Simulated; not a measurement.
Runs of the program on TaRu. Symmetry: Cmmm, No. 65, orthorhombic system. Conventional cell: a = 3.308 Å, b = 4.683 Å, c = 4.162 Å, α = 90.00°, β = 90.00°, γ = 90.00°. Ta (site symmetry mmm) has 4 Ru at 2.66 Å and 4 Ta at 2.87 Å as nearest neighbours. Ru (site symmetry mmm) has 4 Ta at 2.66 Å and 4 Ru at 2.87 Å as nearest neighbours. The cell comes from a database or a generator and needn't be the stable form of this composition.

```csv
task,level,cell,cutoff (eV),gap on the mesh (eV),pressure (GPa)
single point,r2SCANh,as given,500,none,-6.0
single point,r2SCAN0,as given,500,none,(a)
single point,r2SCAN50,as given,500,none,-13.3
single point,HF,as given,420,none,2.1
relaxation of cell and atoms,HSEsol,relaxed,420,none,0.0
```

Alike in all rows: potentials or basis built-in PAW; no spin polarisation; k mesh 5 × 5 × 4; smearing fermi-dirac 0.05 eV; the mesh is coarse, so values aren't converged.

Q: Estimate the missing entries.

A: (a) -8.8.

Caveats: all runs use coarse meshes; the PAW data sets come from PBE, with cores solved anew for the run's functional, which leaves a small shift of forces and pressure; the thresholds are loose for stress (some runs); the plane-wave basis is chosen anew once the cell has moved, so the energies of steps on either side of that aren't comparable (some runs).

A k mesh can miss the band edges, and the runs leave out spin-orbit coupling on Ru, Ta.

A gap of «none» marks a metal or a gap under the smearing width.

Wall times with 2 atoms in the input: r2SCAN0 single point, 33 s; r2SCAN50 single point, 45 s; r2SCANh single point, 45 s; HF single point, 70 s; HSEsol cell relaxation, 5.3 min. They ran on one NVIDIA H100 GPU, with 2 threads of AMD EPYC 7R13 (Zen 3). Each time covers all that its run computed. The hosts were shared, so the times are rough. The program was a development build.
